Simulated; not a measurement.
## Energy landscape near a SnS₂ structure

Theory: DFT PBE, scalar-relativistic, plane waves, PAW.

Cutoff 420 eV; k points 9×9×6 on the computed 3-atom cell (Γ-centred); Gaussian smearing, width 0.02 eV; no spin polarisation.

Reference cell:

```
Sn S
1.0
     3.59830    0.00000    0.00000
    -1.79915    3.11622    0.00000
     0.00000    0.00000    5.49400
Sn S
1 2
Direct
  0.00000 0.00000 0.00000
  0.66667 0.33333 0.26390
  0.33333 0.66667 0.73610
```

Each variant moves atoms of this cell by the vectors given, if any (Å), and then applies a symmetric strain (tensor components, Cartesian axes). The reference cell isn't relaxed at this level. Energies are per atom at zero smearing, counted from the lowest variant. Pressure is positive in compression.

1. strain (xx yy zz yz xz xy, %) 1.14 -0.79 0.27 0.24 0.27 0.29; moves: Sn1 (-0.046, -0.020, -0.029); S2 (0.022, -0.030, 0.051); S3 (0.023, 0.050, -0.021)
2. no strain; moves: S3 (0.058, 0.001, 0.069)
3. strain (xx yy zz yz xz xy, %) -2.56 -2.39 -2.22 0.50 0.07 0.27; moves: Sn1 (0.006, 0.014, 0.006); S2 (0.014, 0.019, 0.010); S3 (-0.020, -0.033, -0.016)
4. strain (xx yy zz yz xz xy, %) -5.37 -5.37 3.63 0.00 0.00 0.00; moves: S2 (0.000, 0.000, 0.037); S3 (0.000, 0.000, -0.037)
5. strain (xx yy zz yz xz xy, %) -1.91 -1.56 -1.16 0.14 0.50 0.10; moves: Sn1 (-0.048, 0.060, 0.022); S2 (0.000, -0.126, 0.009); S3 (0.048, 0.066, -0.031)
6. no strain; moves: S3 (0.225, 0.000, 0.000)

```tsv
result	ΔE (meV/atom)	P (GPa)	largest force (eV/Å)	gap on mesh (eV)
A	115.2	18.36	1.21	1.13
B	0.0	7.03	0.95	0.83
C	18.1	11.25	1.34	1.12
D	143.4	17.09	0.20	1.09
E	100.7	15.09	1.70	0.99
F	40.3	10.28	1.50	0.94
```

Question: Which variant gave which result?

Answer: A is 3, B is 1, C is 2, D is 4, E is 5, F is 6.

An odd mesh misses points on the zone edge, so a gap read on it can be too wide. Each cell of SnS2 holds layers, and where no dispersion correction was added their binding is poorly described.

Time and hardware: 6 timed runs behind this (PBE single point; inputs of 3 atoms) took 3.8 to 36 s of wall time each (median 30 s), on one thread (processor not recorded). Launch command: `dft run input.yaml --threads 1 --pin off --max-ram 1331MiB --backend cpu --events-out ev --progress --plain --runs-dir out`. The program was a development build.
